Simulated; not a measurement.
## KGdS₂: frozen-core PAW against all-electron methods

```yaml
crystal:
  lattice:
    - [2.03575, 1.17534, 7.30033]
    - [-2.03575, 1.17534, 7.30033]
    - [0.00000, -2.35068, 7.30033]
  atoms:
    - { symbol: K, position: [0.00000, 0.00000, 0.00000] }
    - { symbol: Gd, position: [0.50000, 0.50000, 0.50000] }
    - { symbol: S, position: [0.23501, 0.23501, 0.23501] }
    - { symbol: S, position: [0.76499, 0.76499, 0.76499] }
```

Atom numbers follow the list: K1, Gd2, S3, S4.

Structure: COD 2105801, as refined from experiment and not relaxed.

Semilocal functionals without a Hubbard term describe localised f shells poorly; where the shell is localised, the real material differs.

The magnetic state is the one reached from the start moments; no search over orders was made, so it needn't be the ground state.

Spin–orbit coupling is left out, though it moves levels of the heavy atoms by tenths of an eV or more.

Levels of theory: DFT, PBE, PAW with the program's default frozen-core files, scalar-relativistic; DFT, PBE, all-electron LAPW, scalar-relativistic.

For PAW: a Γ-centred 12×12×12 k mesh, Fermi–Dirac smearing of 0.03 eV, cutoff 420 eV, spin-polarised from start moments Gd2 7 μB. LAPW targets a basis error of 1 meV/atom. The runs share mesh, smearing and spin set-up. Plane-wave (PAW) pressures include the program's estimate of the Pulay term.

Stress and pressure are positive in compression.

Levels count from the top of the valence band.

| quantity | PAW | LAPW |
| --- | --- | --- |
| pressure (GPa) | 1.04 | 1.04 |
| stress xx (GPa) | 1.09 | 1.09 |
| stress zz (GPa) | 0.93 | 0.93 |
| band gap (eV) | 1.763 | 1.765 |
| moment of the cell (μB) | 7.000 | 7.000 |
| highest filled spin-up level at S2 (eV) | -1.122 | -1.122 |
| lowest empty spin-up level at S2 (eV) | 3.484 | 3.487 |
| highest filled spin-up level at S0 (eV) | -1.122 | -1.122 |
| lowest empty spin-up level at S0 (eV) | 3.484 | 3.487 |
| highest filled spin-up level at H2 (eV) | -1.108 | -1.108 |
| lowest empty spin-up level at H2 (eV) | 3.453 | 3.457 |

PAW's pressure differs from the LAPW value by about 0.01 GPa or less.

Timing: of two timed runs behind this (inputs of 4 atoms), the shorter needed 2.3 min of wall time and the longer 6.3 min, on one thread (processor not recorded). The program was a development build.
